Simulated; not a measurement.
**Band structure of Li3Pb**

```
Li Pb
1.0
     0.00000    3.34350    3.34350
     3.34350    0.00000    3.34350
     3.34350    3.34350    0.00000
Li Pb
3 1
Direct
  0.50000 0.50000 0.50000
  0.25000 0.25000 0.25000
  0.75000 0.75000 0.75000
  0.00000 0.00000 0.00000
```

Atoms are numbered in the order listed.

The cell is COD entry 1523128, as deposited and not checked against the literature; nothing was relaxed.

No spin–orbit coupling, which matters for the heavy atoms here.

The calculation used DFT, PBE, all-electron LAPW, scalar-relativistic.

Sampling and basis: a Γ-centred 11×11×11 k mesh, Fermi–Dirac smearing of 0.05 eV, basis error target 1 meV/atom, no spin polarisation.

Points in fractions of the reciprocal vectors of this cell: Γ (0, 0, 0), X (0.5, 0, 0.5), U (0.625, 0.25, 0.625), K (0.375, 0.375, 0.75), L (0.5, 0.5, 0.5), W (0.5, 0.25, 0.75). The path joins them by straight lines in the order Γ–X–U–K–Γ–L–W–X; legs that retrace an earlier one aren't tabulated. Energies are in eV from the Fermi level.

Q: Is there a gap?

A: none: with an odd electron count and no spin polarisation the bands can't all be full, a metal in this set-up (spin order or a larger cell could open a gap).

Q: List the levels between -5 and 2.5 eV at the symmetry points.

A: 
Γ: 1.29 (×3), 2.32
X: -2.63, -1.32 (×2), 1.06
U: -2.33, -2.20, -0.90, 1.89
K: -2.33, -2.20, -0.90, 1.89
L: -3.15, 0.49 (×2)
W: -2.08 (×2), -1.74

The run behind this (4 atoms in its input) took 20 s (wall time) on one thread of Arm Neoverse V2, with a peak memory of 0.36 GiB. The command was `dft run input.yaml --threads 1 --pin off --max-ram 4096MiB --backend cpu --events-out ev --progress --plain --runs-dir out`. The host was shared, so the time is rough. The program was a development build.
